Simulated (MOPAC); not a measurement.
Settings test, MOPAC on LaBi

Simulated with MOPAC 23.2.5. This is a test of settings. The cell was built from a prototype and was relaxed with r2SCAN in plane waves (unnamed code). Not every such cell is a known phase. All runs are without spin polarisation.

It is hexagonal, P6_3/mmc (No. 194); a = 5.640 Å, c = 6.594 Å in the conventional setting, 45.41 Å³ an atom. La is surrounded by 5 Bi at 3.26–3.30 Å; Bi is surrounded by 5 La at 3.26–3.30 Å.

The base run uses PM7 on a cluster of 32 atoms.

```
PM7 1SCF GRADIENTS AUX(PRECISION=6) THREADS=1
crystal as a cluster of 2x2x2 conventional cells

La 0.000000 1 3.256075 1 12.775774 1
La 2.819843 1 1.628037 1 2.884852 1
Bi 0.000000 1 3.256075 1 2.884852 1
Bi 2.819843 1 1.628037 1 6.181826 1
La 0.000000 1 3.256075 1 6.181826 1
La 2.819843 1 1.628037 1 9.478800 1
Bi 0.000000 1 3.256075 1 9.478800 1
Bi 2.819843 1 1.628037 1 12.775774 1
La -2.819843 1 8.140186 1 12.775774 1
La 0.000000 1 6.512149 1 2.884852 1
Bi -2.819843 1 8.140186 1 2.884852 1
Bi 0.000000 1 6.512149 1 6.181826 1
La -2.819843 1 8.140186 1 6.181826 1
La 0.000000 1 6.512149 1 9.478800 1
Bi -2.819843 1 8.140186 1 9.478800 1
Bi 0.000000 1 6.512149 1 12.775774 1
La 5.639687 1 3.256075 1 12.775774 1
La 8.459530 1 1.628037 1 2.884852 1
Bi 5.639687 1 3.256075 1 2.884852 1
Bi 8.459530 1 1.628037 1 6.181826 1
La 5.639687 1 3.256075 1 6.181826 1
La 8.459530 1 1.628037 1 9.478800 1
Bi 5.639687 1 3.256075 1 9.478800 1
Bi 8.459530 1 1.628037 1 12.775774 1
La 2.819843 1 8.140186 1 12.775774 1
La 5.639687 1 6.512149 1 2.884852 1
Bi 2.819843 1 8.140186 1 2.884852 1
Bi 5.639687 1 6.512149 1 6.181826 1
La 2.819843 1 8.140186 1 6.181826 1
La 5.639687 1 6.512149 1 9.478800 1
Bi 2.819843 1 8.140186 1 9.478800 1
Bi 5.639687 1 6.512149 1 12.775774 1
Tv 11.279373 1 0.000000 1 0.000000 1
Tv -5.639687 1 9.768224 1 0.000000 1
Tv 0.000000 1 0.000000 1 13.187896 1
```

Command: `mopac run.mop`. It took 86 s on 1 thread of Arm Neoverse V2, on a shared host, peak memory 0.043 GiB.

It converged with a gap of 2.66 eV. MOPAC's gap is a Hartree-Fock orbital gap, usually far wider than a measured one, and its energy is the heat of formation.

Each further run moved one setting: method (Hamiltonian); CUTOFP (reach of the lattice sums in Å); SCFCRT (SCF criterion); cluster (size of the cluster in conventional cells). Changes are from the base run, which isn't itself converged in every setting; energies of another Hamiltonian, functional, basis or charge aren't compared.

```tsv
setting	how it ended	gap change (eV)	energy change (meV/atom)	time (s)
method = RM1	refused	–	–	0.04
method = PM3	converged	–	–	0.22
CUTOFP = 40	converged	0.01	1.2	86
CUTOFP = 10	converged	0.03	-65.0	86
SCFCRT = 1e-2 (poor on purpose)	converged	-0.82	168.7	6.1
cluster = 1x1x1 (poor on purpose)	refused	–	–	0.04
```

With method = RM1 nothing was computed: the Hamiltonian has no parameters for an element here. With cluster = 1x1x1 nothing was computed: the program refuses so small a cluster.

The end of the log, shortened, for method = RM1:

```
    NO.       ATOM           X           Y           Z
 La: (RM1): Dutra, J.D.L., Filho, M.A.M., et al., PLOS ONE, 2015, DOI: 10.1371/journal.pone.0124372
 DATA ARE NOT AVAILABLE FOR ELEMENT NO. 83
          SOME ELEMENTS HAVE BEEN SPECIFIED FOR WHICH
          NO PARAMETERS ARE AVAILABLE.  CALCULATION STOPPED.
          Parameters for some elements are missing
           Empirical Formula: La16 Bi16  =    32 atoms
 *     Error and normal termination messages reported in this calculation     *
 * Parameters for some elements are missing                                   *
 * JOB ENDED NORMALLY                                                         *
 TOTAL JOB TIME:             0.00 SECONDS
 == MOPAC DONE ==
```

Spin-orbit coupling is left out; in compounds of Pb, Bi, Tl or Hg it can lower a gap by up to about 1 eV, split its edges or invert the bands.
